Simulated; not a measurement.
**Strain and the gap of MgCdTe₂ (R3m)**

MgCdTe₂ (R3m) from a database structure, relaxed with r2SCAN. Space group R3m (No. 160), trigonal; conventional cell a = 4.610 Å, c = 22.501 Å, 34.51 Å³ an atom. Mg has 4 Te at 2.80 Å; Cd has 4 Te at 2.84 Å; Te has 3 Mg at 2.80 Å and 1 Cd at 2.84 Å; Te has 1 Mg at 2.80 Å and 3 Cd at 2.84 Å.

The axes x, y and z are those of this cell:
```yaml
crystal:
  lattice:
    - [2.30511, 1.33086, 7.50037]
    - [-2.30511, 1.33086, 7.50037]
    - [0.00000, -2.66171, 7.50037]
  atoms:
    - { symbol: Mg, position: [0.50083, 0.50083, 0.50083] }
    - { symbol: Cd, position: [0.99950, 0.99950, 0.99950] }
    - { symbol: Te, position: [0.87331, 0.87331, 0.87331] }
    - { symbol: Te, position: [0.37636, 0.37636, 0.37636] }
```

Unstrained: With PBE the gap is 1.314 eV and direct, at Γ. The r2SCAN gap is direct at Γ: 1.837 eV. HSE06 gives a direct gap of 2.170 eV at Γ. Meshes: PBE 6×6×6, r2SCAN 6×6×6, HSE06 4×4×4. Strains are changes of length per length, and xy shears are angles. After each strain the atoms were relaxed again with r2SCAN within the symmetry that the strain leaves, so tilts or polar shifts that break it weren't tested; points keep the names that they have in the unstrained zone. (Simulation; spin polarisation is off.)

Changes of the least gap in eV (an overlap counts as a negative gap):
```tsv
strain	volume change (%)	space group	PBE	r2SCAN	HSE06	energy rise, r2SCAN (meV/atom)
epitaxial +3.45 % in the xy plane, free normal strain -2.65 %	+4.2	R3m	-0.341	-0.381	-0.378	17.5
uniaxial +5.6 % along y	+5.6	Cm	-0.302	-0.330	-0.336	19.8
xy shear, engineering strain (angle) +2.16 %	0.0	P1	-0.054	-0.056	-0.057	0.8
uniaxial -4.06 % along x	-4.1	Cm	-0.016	-0.009	-0.011	11.3
```

Epitaxial +3.45 % in the xy plane, free normal strain -2.65 %. HSE06: the gap goes from 2.170 to 1.792 eV (-0.378 eV); with r2SCAN the top three valence levels at Γ, grouped 2+1 from the top over 84 meV, become 1+2 over 210 meV. Stress change with r2SCAN, compression positive: xx -2.26, yy -2.26, zz -0.01 GPa.

Uniaxial +5.6 % along y, other directions held. HSE06: the gap goes from 2.170 to 1.834 eV (-0.336 eV). Stress change with r2SCAN, compression positive: xx -1.35, yy -3.16, zz -1.20, yz -0.28 GPa.

Xy shear, engineering strain (angle) +2.16 %. HSE06: the gap goes from 2.170 to 2.113 eV (-0.057 eV); with r2SCAN the top three valence levels at Γ, grouped 2+1 from the top over 84 meV, become 1+1+1 over 139 meV. Stress change with r2SCAN, compression positive: xx -0.01, yy +0.01, zz 0.00, xy -0.34, xz +0.11 GPa.

Uniaxial -4.06 % along x, other directions held. HSE06: the gap goes from 2.170 to 2.159 eV (-0.011 eV). Stress change with r2SCAN, compression positive: xx +2.66, yy +1.35, zz +1.17, yz -0.21 GPa.

Spin-orbit coupling is left out, which matters wherever the heavy atoms make up the band edges.

The splittings at Γ are without spin-orbit coupling, which regroups them where it is of like size or larger.

Wall time of the runs with 4 atoms in the input: PBE single point (5 runs), 4.6 to 14 s each; r2SCAN single point (5 runs), 8.5 to 25 s each; HSE06 single point (5 runs), 87 s to 2.7 min each. They ran on 4 threads of Arm Neoverse V2. Launch command: `dft run input.yaml --threads 4 --pin off --max-ram 4608MiB --backend cpu --events-out ev --progress --plain --runs-dir out`. Each time covers all that its run computed. The hosts were shared with other jobs. The program was a development build.
